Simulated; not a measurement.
Write a Python script for the program's Python interface that makes a relaxation of cell and ions of LiZn, space group Fd-3m. Settings: r2SCAN, PAW, cutoff 550 eV, 7×7×7 k-points, Fermi-Dirac smearing of 0.1 eV.

Input file `lizn.cif`:
```cif
data_LiZn
_cell_length_a 4.408104
_cell_length_b 4.408104
_cell_length_c 4.408104
_cell_angle_alpha 60.00000
_cell_angle_beta 60.00000
_cell_angle_gamma 60.00000
_symmetry_space_group_name_H-M 'P 1'
_symmetry_Int_Tables_number 1
loop_
_symmetry_equiv_pos_as_xyz
'x, y, z'
loop_
_atom_site_label
_atom_site_type_symbol
_atom_site_fract_x
_atom_site_fract_y
_atom_site_fract_z
Li1 Li    0.000000    0.000000    0.000000
Li2 Li    0.250000    0.250000    0.250000
Zn3 Zn    0.500000    0.500000    0.500000
Zn4 Zn    0.750000    0.750000    0.750000
```

The script, `lizn_vcrelax.py`:
```python
from pathlib import Path
import json

import dft as az
from ase import Atoms
from ase.data import atomic_numbers
from ase.io import read
from ase.io import write
import matplotlib.pyplot as plt
import numpy as np
import spglib

def edges_and_angles(cell):
    cell = np.asarray(cell)
    a, b, c = np.linalg.norm(cell, axis=1)
    cosines = cell[1] @ cell[2] / (b * c), cell[0] @ cell[2] / (a * c), cell[0] @ cell[1] / (a * b)
    return (a, b, c, *np.degrees(np.arccos(cosines)))


def main() -> None:
    atoms = read("lizn.cif")
    cell = az.Crystal.from_ase(atoms)

    base = cell.calculation()
    base = base.functional("r2SCAN")
    base = base.basis(550)
    base = base.kpoints(7, 7, 7)
    base = base.occupations("Fermi-Dirac")
    base = base.relax(force_tolerance=0.03, max_steps=30, fix_cell=["shape"])
    base = base.density()
    base = base.electron_localization_function()
    base = base.output_files(volumetric_format="npy")
    res = base.run(threads=1, backend="cpu", events_out="stream.ndjson")
    with open("stream.ndjson") as stream:
        events = [json.loads(line) for line in stream]
    steps = [e["data"] for e in events if e["event"] == "relax_step"]
    report = res.report
    print("step   energy (eV)     max comp. (eV/A)   P (GPa)  SCF")
    for s in steps:
        print(f"{s['step']:4d} {s['lagrangian_ev']:15.5f} {s['allowed_force_max_ev_ang']:12.4f} {s['pressure_gpa']:10.3f} {s['n_scf']:5d}")

    first, last = steps[0], steps[-1]
    symbols = [site.symbol for site in res.lattice.sites]
    print(f"energy gained {first['lagrangian_ev'] - last['lagrangian_ev']:.4f} eV in {len(steps) - 1} steps")
    for label, vectors in (("before", first["cell_ang"]), ("after", res.lattice.cell_ang)):
        print(label, "a b c (A) {:.4f} {:.4f} {:.4f}  angles {:.2f} {:.2f} {:.2f}".format(*edges_and_angles(vectors)), f" V = {abs(np.linalg.det(vectors)):.3f} A^3")
    print("final stress xx yy zz (GPa, compression positive):", np.round(np.diag(report["stress_gpa"]), 3) + 0.0)

    relaxed = Atoms(symbols, positions=[site.position_ang for site in res.lattice.sites], cell=res.lattice.cell_ang, pbc=True)
    write("relaxed.vasp", relaxed, format="vasp")

    fractions = [site.position_frac for site in res.lattice.sites]
    numbers = [atomic_numbers[s] for s in symbols]
    for tolerance in (1e-3, 1e-2, 1e-1):
        print(f"space group at {tolerance} A:", spglib.get_spacegroup((res.lattice.cell_ang, fractions, numbers), symprec=tolerance))

    fig, (top, bottom) = plt.subplots(2, 1, sharex=True, figsize=(4.5, 4))
    top.plot([s["lagrangian_ev"] - last["lagrangian_ev"] for s in steps], "o-")
    top.set_ylabel("E - E(final) (eV)")
    bottom.semilogy([max(s["allowed_force_max_ev_ang"], 1e-6) for s in steps], "s-")
    bottom.set(xlabel="step", ylabel="largest force (eV/A)")
    fig.tight_layout()
    fig.savefig("relax.png", dpi=100)

    n_atoms = len(report["lattice"]["sites"])
    print("F =", round(report["free_energy_ev"], 4), "eV for", n_atoms, "atoms")
    print("E(sigma -> 0) =", round(report["energy_sigma0_ev"], 4), "eV, TS =", round(report["entropy_ts_ev"], 5), "eV")
    print("closed by", report["closed_by"], "after", report["n_iterations"], "iterations")

    folder = Path(res.write_results("elf"))
    elf = np.load(folder / "elf.npy")
    peak = np.unravel_index(elf.argmax(), elf.shape)
    print(f"largest ELF {elf.max():.3f} at grid fractions", np.round(np.array(peak) / elf.shape, 3))
    for level in (0.2, 0.5, 0.7, 0.8, 0.9):
        print(f"share of the cell with ELF over {level}: {np.mean(elf > level):.3f}")


if __name__ == "__main__":
    main()
```

```console
$ python lizn_vcrelax.py
step   energy (eV)     max comp. (eV/A)   P (GPa)  SCF
   1     -7062.42113       0.0000     -2.691     8
   2     -7062.45489       0.0000     -0.555     7
   3     -7062.45612       0.0000      0.069     6
   4     -7062.45614       0.0000     -0.002     6
   5     -7062.45601       0.0000     -0.003     6
energy gained 0.0349 eV in 4 steps
before a b c (A) 4.4081 4.4081 4.4081  angles 60.00 60.00 60.00  V = 60.568 A^3
after a b c (A) 4.3112 4.3112 4.3112  angles 60.00 60.00 60.00  V = 56.660 A^3
final stress xx yy zz (GPa, compression positive): [-0.003 -0.003 -0.003]
space group at 0.001 A: Fd-3m (227)
space group at 0.01 A: Fd-3m (227)
space group at 0.1 A: Fd-3m (227)
F = -7062.456 eV for 4 atoms
E(sigma -> 0) = -7062.4276 eV, TS = 0.05673 eV
closed by deck_thresholds after 6 iterations
largest ELF 0.997 at grid fractions [0. 0. 0.]
share of the cell with ELF over 0.2: 0.729
share of the cell with ELF over 0.5: 0.019
share of the cell with ELF over 0.7: 0.015
share of the cell with ELF over 0.8: 0.014
share of the cell with ELF over 0.9: 0.009
```

File `relaxed.vasp` afterwards:
```text
Li Zn
 1.0000000000000000
     4.3111969228489988    0.0000000000000000   -0.0000000000000000
     2.1555984614244998    3.7336060559045330   -0.0000000000000000
     2.1555984614244998    1.2445353519681781    3.5200775472123400
 Li  Zn
   2   2
Cartesian
  0.0000000000000000  0.0000000000000000 -0.0000000000000000
  2.1555984614244998  1.2445353519681777  0.8800193868030850
  4.3111969228489997  2.4890707039363553  1.7600387736061700
  6.4667953842734986  3.7336060559045330  2.6400581604092550
```

Caveats:
- Total energies depend on the potentials; only differences at equal settings carry meaning. A total without «per atom» is that of the cell as typed.
- Forces vanish by symmetry, so the ions can't move, and the end may be a saddle.
- The mesh is modest for a metal, so energies can be off by several to tens of meV an atom and pressures by half a GPa or more; differences at equal mesh fare better.
- Energies along a relaxation are free energies. Rows at an unchanged volume are solved on a plane-wave basis chosen afresh for that cell, so the energy jumps there and such rows are no steps of the walk.
- Edges and angles are those of the cell as typed, here a primitive one, not of the conventional cell.
- Grid values close to the nuclei reflect the PAW or pseudopotential construction, not the all-electron fields.
- The structure is a deposited one; some such entries were measured under pressure or heat, so a shift against it needn't be the functional's error alone.
- Hardware and time: 22 s on 1 thread of Arm Neoverse V2, with other jobs on the host, peak memory 0.71 GiB.

(Lines on the test bed's own set-up are left out of the output.)
